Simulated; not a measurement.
Crystal: SiTe2.

```xyz
3
Lattice="3.8005 0.0000 0.0000 -1.9002 3.2913 0.0000 0.0000 0.0000 7.0791" Properties=species:S:1:pos:R:3 pbc="T T T"
Te    1.9002    1.0971    1.6041
Te    0.0000    2.1942    5.4750
Si    0.0000    0.0000    0.0000
```

The cell comes from a database or a generator and needn't be the stable form of this composition.

Base run:

```yaml
Program: an electronic-structure code
Functional: LDA
Potentials_or_basis: built-in PAW
Cutoff: 420 eV
Density_cutoff: 1680 eV
k_mesh: 8 × 8 × 4
Occupations: gaussian, width 0.05 eV
Spin: no spin polarisation
```

Its results: band gap on the k mesh none (metal or under the smearing width); pressure -2.6 GPa.

Q: The run is repeated on the same cell with these changes: functional from LDA to PBEsol; occupations from gaussian, width 0.05 eV to gaussian, width 0.02 eV. What comes out?

A: Band gap on the k mesh none (metal or under the smearing width); pressure -1.6 GPa.

Caveats: the PAW data sets come from PBE, with cores solved anew for the run's functional, which leaves a small shift of forces and pressure; this functional lacks dispersion, which binds the layers, so the pressure and a relaxed spacing across them are unreliable (some runs).

Not every run made on this cell is shown here.

Wall-clock times with 3 atoms in the input: PBEsol single point, 2.8 s; LDA single point, 3.8 s. They ran on one thread of Intel Xeon at 2.3 GHz. Launch command: `dft run input.yaml --threads 1 --pin off --max-ram 3584MiB --backend cpu --events-out ev --progress --plain --runs-dir out`. Each time covers all that its run computed. The hosts were shared, and the program was a development build.
